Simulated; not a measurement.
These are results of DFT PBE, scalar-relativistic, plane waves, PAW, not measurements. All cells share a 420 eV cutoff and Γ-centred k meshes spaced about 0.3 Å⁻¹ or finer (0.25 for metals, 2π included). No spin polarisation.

A search over trial structures of YbIr₂ gave this relaxed cell.

```cif
data_structure
_symmetry_space_group_name_H-M 'Fd-3m:1'
_symmetry_Int_Tables_number 227
_cell_length_a 7.5511
_cell_length_b 7.5511
_cell_length_c 7.5511
_cell_angle_alpha 90.000
_cell_angle_beta 90.000
_cell_angle_gamma 90.000
_cell_volume 430.56
loop_
_atom_site_label
_atom_site_type_symbol
_atom_site_symmetry_multiplicity
_atom_site_Wyckoff_symbol
_atom_site_fract_x
_atom_site_fract_y
_atom_site_fract_z
_atom_site_occupancy
Yb1 Yb 8 a 0.50000 0.00000 0.50000 1
Ir1 Ir 16 d 0.12500 0.62500 0.12500 1
```

**Question.** Is this structure dynamically stable?

**Answer.** As far as tested, yes. The phonons on a 2×2×2 q mesh of the computed 6-atom cell show no imaginary mode. (Phonon run: 8×8×8 k mesh, Gaussian smearing of 0.10 eV.) The optical modes at Γ run from 65 to 219 cm⁻¹. The cell is of the cubic Laves (C15) type. Yb is surrounded by 12 Ir at 3.13 Å and 4 Yb at 3.27 Å; Ir is surrounded by 6 Ir at 2.67 Å and 6 Yb at 3.13 Å. It has the structure into which a cell as deposited in COD relaxes.

Spin–orbit coupling, which can matter for Ir, is left out. The cell is a metal run without spin; a magnetic state may lie lower. The 4f shell of Yb is treated without a Hubbard U. Phonons of metals hang on the k mesh and the smearing.

Wall time of the runs, where recorded: PBE cell relaxation (3 runs, 6 atoms), 66 to 70 s each on one thread; PBE phonon run, 12 min on 3 threads. They ran on Arm Neoverse V1. Launch command of the longest: `dft run input.yaml --threads 3 --pin off --max-ram 7680MiB --backend cpu --events-out ev --progress --plain --runs-dir out`. This isn't a like-for-like benchmark. The hosts were shared, and the program was a development build.
